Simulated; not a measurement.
# ZrC: the effect of functional

The system is ZrC.

```
CELL_PARAMETERS angstrom
0.00000 2.41138 2.41138
2.41138 0.00000 2.41138
2.41138 2.41138 0.00000
ATOMIC_POSITIONS crystal
Zr 0.50000 0.50000 0.50000
C 0.00000 0.00000 0.00000
```

The cell isn't the ideal one: volume scaled by 1.06.

Alike in all runs:

| Quantity | Value |
| --- | --- |
| Program | unnamed code |
| Task | single point |
| Potentials or basis | all-electron LAPW, scalar-relativistic |
| Basis error allowed | 0.001 eV/atom |
| k mesh | 10 × 10 × 10 |
| Occupations | fermi-dirac, width 0.05 eV |
| Spin | no spin polarisation |

```tsv
functional	cutoff	pressure (GPa)
LDA	244 eV (chosen from the basis error)	-22.4
PBEsol	245 eV (chosen from the basis error)	-18.8
r2SCAN	245 eV (chosen from the basis error)	?
```

Problem. What does the run with functional r2SCAN give?

Solution. Pressure -13.9 GPa.

Wall times with 2 atoms in the input: LDA single point, 10 s; r2SCAN single point, 14 s; PBEsol single point, 16 s. They ran on one thread of AMD EPYC 7R43 (Zen 3). The times give a sense of scale, and aren't a controlled comparison. The hosts were shared, and the program was a development build.
